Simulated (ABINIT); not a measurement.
# NbB2 (P6/mmm) in ABINIT: notebook

The runs below take NbB2 through relaxation of cell and atoms, single point, with PBE+D3(BJ), r2SCAN.

Everything below comes from runs of ABINIT 10.8.3 (patched build). Logs are shortened: lines on timing, memory, paths and dates and some standing lists are left out, and cuts for length are marked. The log counts tension as positive stress, the text compression.

### 1 The crystal as given

It takes space group P6/mmm (No. 191, hexagonal). The conventional cell has a = 3.086 Å, b = 3.086 Å, c = 3.306 Å, α = 90.00°, β = 90.00°, γ = 120.00°. Nb (site symmetry 6/mmm) is surrounded by 12 B at 2.43 Å. B (site symmetry -6m2) is surrounded by 3 B at 1.78 Å.

### 2 Relaxation of cell and atoms, PBE+D3(BJ), target pressure 10 GPa, at which the enthalpy is minimised

run.abi

```
# Pseudopotentials
pp_dirpath "./"
pseudos "Nb.GGA_PBE-JTH.xml, B.GGA_PBE-JTH.xml"

# Structure
acell 3*1.0 Angstrom
rprim
     3.0860000000     0.0000000000     0.0000000000
    -1.5430000000     2.6725543961     0.0000000000
     0.0000000000     0.0000000000     3.3060000000
ntypat 2
znucl 41 5
natom 3
typat 1 2 2
xred
     0.0000000000     0.0000000000     0.0000000000
     0.6666666667     0.3333333333     0.5000000000
     0.3333333333     0.6666666667     0.5000000000
chkprim 0
chksymtnons 0
tolsym 1.0e-6

# Plane-wave basis
ecut 16.0
pawecutdg 32.0
pawovlp 30

# k points
kptopt 1
ngkpt 10 10 8
nshiftk 1
shiftk 0.0 0.0 0.0

# Exchange and correlation
ixc 11
vdw_xc 7

# Bands and occupations
nband 14
occopt 3
tsmear 0.05 eV

# SCF cycle
nstep 100
tolvrs 1.0e-9

# Output
iomode 3
prtwf 0
prtden 0
prteig 0
prtebands 0
enunit 2

# Relaxation
ionmov 2
ntime 60
tolmxf 0.0002
optcell 2
dilatmx 1.08
ecutsm 0.5
strtarget 3*-3.398931e-04 3*0.0
```

Potentials or basis: JTH PAW PBE v2.0.

Started as:

```sh
$ abinit run.abi > log 2>&1
```

run.abo:

```text
.Version 10.8.3 of ABINIT
 Symmetries : space group P6/m m m (#191); Bravais hP (primitive hexag.)
================================================================================
 Values of the parameters that define the memory need of the present run
     intxc =       0    ionmov =       2      iscf =      17    lmnmax =      18
     lnmax =       6     mgfft =      27  mpssoang =       3    mqgrid =    3001
     natom =       3  nloc_mem =       2    nspden =       1   nspinor =       1
    nsppol =       1      nsym =      24    n1xccc =       1    ntypat =       2
    occopt =       3   xclevel =       2
       mpw =         722          nfft =       15552          nkpt =          70
 PAW method is used; the additional fine FFT grid is defined by:
   mgfftf=        36    nfftf =     46656
================================================================================
================================================================================

--------------------------------------------------------------------------------
------------- Echo of variables that govern the present computation ------------
--------------------------------------------------------------------------------
 -outvars: echo values of preprocessed input variables --------
            acell      1.8897261259E+00  1.8897261259E+00  1.8897261259E+00 Bohr
              amu      9.29063800E+01  1.08110000E+01
          chkprim           0
      chksymtnons           0
          dilatmx      1.08000000E+00
             ecut      1.60000000E+01 Hartree
           ecutsm      5.00000000E-01 Hartree
           enunit           2
           ionmov           2
                       outvar_i_n : Printing only first  50 k-points.
              ixc          11
                       outvar_i_n : Printing only first  50 k-points.
         kptrlatt       10    0    0      0   10    0      0    0    8
          kptrlen      4.99794766E+01
            natom           3
            nband          14
            ngfft          24      24      27
          ngfftdg          36      36      36
             nkpt          70
            nstep         100
             nsym          24
            ntime          60
           ntypat           2
                       prtocc : prtvol=0, do not print more k-points.
           occopt           3
          optcell           2
        pawecutdg      3.20000000E+01 Hartree
          pawovlp      3.0000000000E+01
         pawxcdev           0
           prtden           0
        prtebands           0
           prteig           0
            prtwf           0
            rprim      3.0860000000E+00  0.0000000000E+00  0.0000000000E+00
                      -1.5430000000E+00  2.6725543961E+00  0.0000000000E+00
                       0.0000000000E+00  0.0000000000E+00  3.3060000000E+00
          spgroup         191
        strtarget     -3.39893100E-04 -3.39893100E-04 -3.39893100E-04
                       0.00000000E+00  0.00000000E+00  0.00000000E+00
           tolmxf      2.00000000E-04
           tolsym      1.00000000E-06
           tolvrs      1.00000000E-09
           tsmear      1.83746611E-03 Hartree
            typat      1  2  2
           useylm           1
           vdw_xc           7
                       outvars : Printing only first  50 k-points.
           xangst      0.0000000000E+00  0.0000000000E+00  0.0000000000E+00
                       1.5430000000E+00  8.9085146537E-01  1.6530000000E+00
                       3.1119500753E-17  1.7817029307E+00  1.6530000000E+00
            xcart      0.0000000000E+00  0.0000000000E+00  0.0000000000E+00
                       2.9158474123E+00  1.6834652884E+00  3.1237172861E+00
                       5.8807333598E-17  3.3669305768E+00  3.1237172861E+00
             xred      0.0000000000E+00  0.0000000000E+00  0.0000000000E+00
                       6.6666666667E-01  3.3333333333E-01  5.0000000000E-01
                       3.3333333333E-01  6.6666666667E-01  5.0000000000E-01
            znucl       41.00000    5.00000

================================================================================

 chkinp: Checking input parameters for consistency.

================================================================================
== DATASET  1 ==================================================================

--- !DatasetInfo
iteration_state: {dtset: 1, }
dimensions: {natom: 3, nkpt: 70, mband: 14, nsppol: 1, nspinor: 1, nspden: 1, mpw: 722, }
[... 53 lines left out ...]

---SELF-CONSISTENT-FIELD CONVERGENCE--------------------------------------------
[... 493 lines left out ...]
  5.77070845812970E+00  0.00000000000000E+00  0.00000000000000E+00
 -2.88535422906485E+00  4.99758012261373E+00  0.00000000000000E+00
  0.00000000000000E+00  0.00000000000000E+00  6.14505007858458E+00
 Unitary Cell Volume (ucvol) [Bohr^3]=  1.77220650340871E+02
 Angles (23,13,12)= [degrees]
  9.00000000000000E+01  9.00000000000000E+01  1.19999999999803E+02
 Lengths [Bohr]
  5.77070845812970E+00  5.77070845816407E+00  6.14505007858458E+00
 Stress tensor in cartesian coordinates (strten) [Ha/bohr^3]
 -3.40205165518043E-04  0.00000000000000E+00  0.00000000000000E+00
  0.00000000000000E+00 -3.40205165743712E-04  0.00000000000000E+00
  0.00000000000000E+00  0.00000000000000E+00 -3.40143188109144E-04
 Total energy (etotal) [Ha]= -6.33833143709932E+01

 Difference of energy with previous step (new-old):
           Absolute (Ha)=-1.21807E-05
           Relative     =-1.92175E-07

 At Broyd/MD step   5, gradients are converged :
  max grad (force/stress) = 3.1207E-05 < tolmxf= 2.0000E-04 ha/bohr (free atoms)

================================================================================

 ----iterations are completed or convergence reached----

 Mean square residual over all n,k,spin=   69.096E-10; max=  65.703E-07
 reduced coordinates (array xred) for    3 atoms
       0.000000000000      0.000000000000      0.000000000000
       0.666666666667      0.333333333333      0.500000000000
       0.333333333333      0.666666666667      0.500000000000
 rms dE/dt=  2.1176E-29; max dE/dt=  3.3658E-29; dE/dt below (all hartree)
    1       0.000000000000      0.000000000000      0.000000000000
    2       0.000000000000     -0.000000000000      0.000000000000
    3      -0.000000000000      0.000000000000      0.000000000000

 cartesian coordinates (angstrom) at end:
    1      0.00000000000000     0.00000000000000     0.00000000000000
    2      1.52686370236787     0.88153516958496     1.62591022961929
    3     -0.00000000000000     1.76307033916992     1.62591022961929

 cartesian forces (hartree/bohr) at end:
    1      0.00000000000000     0.00000000000000    -0.00000000000000
    2     -0.00000000000000     0.00000000000000    -0.00000000000000
    3      0.00000000000000    -0.00000000000000    -0.00000000000000
 frms,max,avg= 3.0049464E-30 5.3465232E-30   0.000E+00  0.000E+00  0.000E+00 h/b

 cartesian forces (eV/Angstrom) at end:
    1      0.00000000000000     0.00000000000000    -0.00000000000000
    2     -0.00000000000000     0.00000000000000    -0.00000000000000
    3      0.00000000000000    -0.00000000000000    -0.00000000000000
 frms,max,avg= 1.5452056E-28 2.7492928E-28   0.000E+00  0.000E+00  0.000E+00 e/A
 length scales=  5.770708458130  5.770708458164  6.145050078585 bohr
              =  3.053727404736  3.053727404754  3.251820459239 angstroms
 Fermi (or HOMO) energy (hartree) =   0.57278   Average Vxc (hartree)=  -0.48766
 Eigenvalues (hartree) for nkpt=  70  k points:
 kpt#   1, nband= 14, wtk=  0.00125, kpt=  0.0000  0.0000  0.0000 (reduced coord)
  -1.47414   -0.59960   -0.58110   -0.58110    0.03643    0.40623    0.40623    0.40792
   0.45675    0.62390    0.62390    0.69708    0.69708    0.73504
      occupation numbers for kpt#   1
   2.00000    2.00000    2.00000    2.00000    2.00000    2.00000    2.00000    2.00000
   2.00000    0.00000    0.00000    0.00000    0.00000    0.00000
 prteigrs : prtvol=0 or 1, do not print more k-points.

 Fermi (or HOMO) energy (eV) =  15.58609   Average Vxc (eV)= -13.27000
 Eigenvalues (   eV  ) for nkpt=  70  k points:
 kpt#   1, nband= 14, wtk=  0.00125, kpt=  0.0000  0.0000  0.0000 (reduced coord)
 -40.11333  -16.31599  -15.81250  -15.81250    0.99126   11.05420   11.05420   11.10020
  12.42880   16.97721   16.97721   18.96846   18.96846   20.00135
 prteigrs : prtvol=0 or 1, do not print more k-points.

--- !EnergyTerms
iteration_state     : {dtset: 1, itime: 5, icycle: 1, }
comment             : Components of total free energy in Hartree
kinetic             :  1.69742152218839E+01
hartree             :  8.85808713481542E+00
xc                  : -9.02819286392511E+00
Ewald energy        : -5.80300265020583E+01
psp_core            :  2.57841611880497E+00
local_psp           : -3.96706153753506E+01
PAW spherical_terms :  1.49874012047158E+01
VdWaals_dft_d       : -5.22446668341095E-02
internal            : -6.33829597279481E+01
'-kT*entropy'       : -3.46369127298361E-04
total_energy        : -6.33833060970754E+01
total_energy_eV     : -1.72474762375476E+03
...

--- !EnergyTermsDC
iteration_state     : {dtset: 1, itime: 5, icycle: 1, }
comment             : '"Double-counting" decomposition of free energy'
band_energy         : -2.77306195591936E+00
Ewald energy        : -5.80300265020583E+01
psp_core            :  2.57841611880497E+00
xc_dc               : -7.06051819985722E+00
PAW spherical_terms :  1.95446720399814E+00
VdWaals_dft_d       : -5.22446668341095E-02
internal            : -6.33829680018659E+01
'-kT*entropy'       : -3.46369127298361E-04
total_energy_dc     : -6.33833143709932E+01
total_energy_dc_eV  : -1.72474784889954E+03
...

--- !EnergyTermsWithPAWCore
iteration_state     : {dtset: 1, itime: 5, icycle: 1, }
comment             : 'Components of total free energy, including PAW core contributions'
Total energy        : -3.86981338280702E+03
Total energy DC     : -3.86981339108093E+03
Total energy (eV)   : -1.05302986659428E+05
Total energy DC (eV): -1.05302986884573E+05
...

 Cartesian components of stress tensor (hartree/bohr^3)
  sigma(1 1)= -3.40205166E-04  sigma(3 2)=  0.00000000E+00
  sigma(2 2)= -3.40205166E-04  sigma(3 1)=  0.00000000E+00
  sigma(3 3)= -3.40143188E-04  sigma(2 1)=  0.00000000E+00

-Cartesian components of stress tensor (GPa)         [Pressure=  1.0009E+01 GPa]
- sigma(1 1)= -1.00091815E+01  sigma(3 2)=  0.00000000E+00
- sigma(2 2)= -1.00091815E+01  sigma(3 1)=  0.00000000E+00
- sigma(3 3)= -1.00073581E+01  sigma(2 1)=  0.00000000E+00

== END DATASET(S) ==============================================================
================================================================================

 -outvars: echo values of variables after computation  --------
            acell      5.7707084581E+00  5.7707084582E+00  6.1450500786E+00 Bohr
           etotal     -6.3383314371E+01
            fcart      4.8604756149E-31  2.8061969046E-31 -0.0000000000E+00
                      -5.3465231763E-30  3.6480559760E-30 -0.0000000000E+00
                       4.8604756149E-30 -3.9286756664E-30 -0.0000000000E+00
            rprim      1.0000000000E+00  0.0000000000E+00  0.0000000000E+00
                      -5.0000000000E-01  8.6602540379E-01  0.0000000000E+00
                       0.0000000000E+00  0.0000000000E+00  1.0000000000E+00
           strten     -3.4020516552E-04 -3.4020516574E-04 -3.4014318811E-04
                       0.0000000000E+00  0.0000000000E+00  0.0000000000E+00
           xangst      1.6639646919E-30  2.5746084331E-30  0.0000000000E+00
                       1.5268637024E+00  8.8153516958E-01  1.6259102296E+00
                      -3.8673399925E-18  1.7630703392E+00  1.6259102296E+00
             xred      1.0316623412E-30  9.7353212969E-31  0.0000000000E+00
                       6.6666666667E-01  3.3333333333E-01  5.0000000000E-01
                       3.3333333333E-01  6.6666666667E-01  5.0000000000E-01
 Calculation completed.
```

Wall time 88 s (1 thread of Arm Neoverse V1, shared host); peak memory 0.12 GiB.

Results:

| Quantity | Value |
| --- | --- |
| Free energy | -1724.7478 eV |
| Relaxed volume | 8.75 Å³/atom |
| Relaxed cell | a = 3.054 Å, b = 3.054 Å, c = 3.252 Å, α = 90.00°, β = 90.00°, γ = 120.00° |
| Space group after relaxing (to 0.05 Å) | P6/mmm (No. 191) |
| Energy change on relaxing (the enthalpy is what falls) | +8.1 meV/atom |
| Ionic steps | 5 |
| Pressure after relaxing | 10.0 GPa |
| Band gap on the k mesh | none (metal or under the smearing width) |

Step by step:
```csv
step,energy change (eV),largest force (eV/Å),pressure (GPa),volume (Å³)
1,0.0000,0.0000,-1.86,27.27
2,0.0230,0.0000,9.76,26.29
3,0.0241,0.0000,10.03,26.27
4,0.0245,0.0000,10.08,26.26
5,0.0242,0.0000,10.01,26.26
```

Final structure:
```yaml
crystal:
  lattice:
    - [3.05373, 0.00000, 0.00000]
    - [-1.52686, 2.64461, 0.00000]
    - [0.00000, 0.00000, 3.25182]
  atoms:
    - { symbol: Nb, position: [0.00000, 0.00000, 0.00000] }
    - { symbol: B, position: [0.66667, 0.33333, 0.50000] }
    - { symbol: B, position: [0.33333, 0.66667, 0.50000] }
```

Caveat: pairwise dispersion overbinds metals, which lowers pressure and volume; the atomic spheres overlap.

### 3 Single point, r2SCAN

run.abi

```
# Pseudopotentials
pp_dirpath "./"
pseudos "Nb.GGA_PBE-JTH.xml, B.GGA_PBE-JTH.xml"

# Structure
acell 3*1.0
rprim
     5.8316948206     0.0000000000     0.0000000000
    -2.9158474103     5.0503958618     0.0000000000
     0.0000000000     0.0000000000     6.2474345680
ntypat 2
znucl 41 5
natom 3
typat 1 2 2
xred
     0.0000000000     0.0000000000     0.0000000000
     0.6666666667     0.3333333333     0.5000000000
     0.3333333333     0.6666666667     0.5000000000

# Plane-wave basis
ecut 19.0
pawecutdg 38.0

# k points
kptopt 1
ngkpt 13 13 10
nshiftk 1
shiftk 0.0 0.0 0.0

# Exchange and correlation
ixc -497498
usekden 1
pawxcdev 0

# Bands and occupations
nband 14
occopt 3
tsmear 0.05 eV

# SCF cycle
nstep 100
tolvrs 1.0e-7

# Output
iomode 3
prtwf 0
prtden 0
prteig 0
prtebands 0
enunit 1
```

Potentials or basis: JTH PAW PBE v2.0.

Started as:

```sh
$ abinit run.abi > log 2>&1
```

It took 2.2 min on 1 thread of Arm Neoverse V1, shared host; peak memory 0.15 GiB.

The run converged. Its results:

| Quantity | Value |
| --- | --- |
| Free energy | -1338.6796 eV |
| Pressure | 4.2 GPa |
| Band gap on the k mesh | none (metal or under the smearing width) |

Stress tensor (GPa, compression positive):
```
4.45 0.00 0.00
0.00 4.45 0.00
0.00 0.00 3.81
```

Levels at points of the mesh, in eV from the Fermi level:
```
           k point  band 5  band 6  band 7  band 8  band 9  band 10  band 11  band 12  band 13  band 14
(0.00, 0.00, 0.00)  -15.38   -4.60   -4.60   -4.52   -3.48     1.35     1.35     3.36     3.36     4.47
(0.00, 0.00, 0.50)  -12.95   -9.20   -2.11   -2.11   -1.88    -1.88    -1.23    -1.23     0.72     4.50
```

Caveat: totals of a meta-GGA on PAW files have another zero than those of a GGA; the PAW data sets were made with another functional, which shifts forces and pressure a little; the atomic spheres overlap.
